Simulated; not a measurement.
CeSi2Ru2, 5 atoms in the cell. It takes space group I4/mmm (No. 139, tetragonal). The conventional cell has a = 4.185 Å, b = 4.185 Å, c = 9.794 Å, α = 90.00°, β = 90.00°, γ = 90.00°. Around Ce (site symmetry 4/mmm) lie 8 Ru at 3.22 Å and 10 Si at 3.23 to 3.61 Å. Ru (site symmetry -4m2) has 4 Si at 2.39 Å as nearest neighbours. Si (site symmetry 4mm) is surrounded by 4 Ru at 2.39 Å and 1 Si at 2.58 Å. 

```yaml
Program: an electronic-structure code
Task: single point
Functional: r2SCAN
Potentials_or_basis: built-in PAW
Cutoff: "500 eV (not typed: the program's choice for these potentials)"
k_mesh: 7 × 7 × 7
Occupations: fermi-dirac, width 0.05 eV
Spin: collinear spin, random start
Starting_moments: "[-0.38, -0.77, -0.82, 0.0, 0.0] μB"
```

Potentials or basis: built-in PAW.

Command:

```bash
$ dft run input.yaml --threads 2 --pin off --max-ram 5632MiB --backend cpu --events-out ev --progress --plain --runs-dir out
```

Hardware: 2 threads of Arm Neoverse V2, on a shared host.

Task: Estimate the wall time of this run.

Result: It took 91 s on 2 threads of Arm Neoverse V2, on a shared host, peak memory 0.93 GiB. Counts: scf iterations 31, plane waves 2185, k points 40, bands 36.
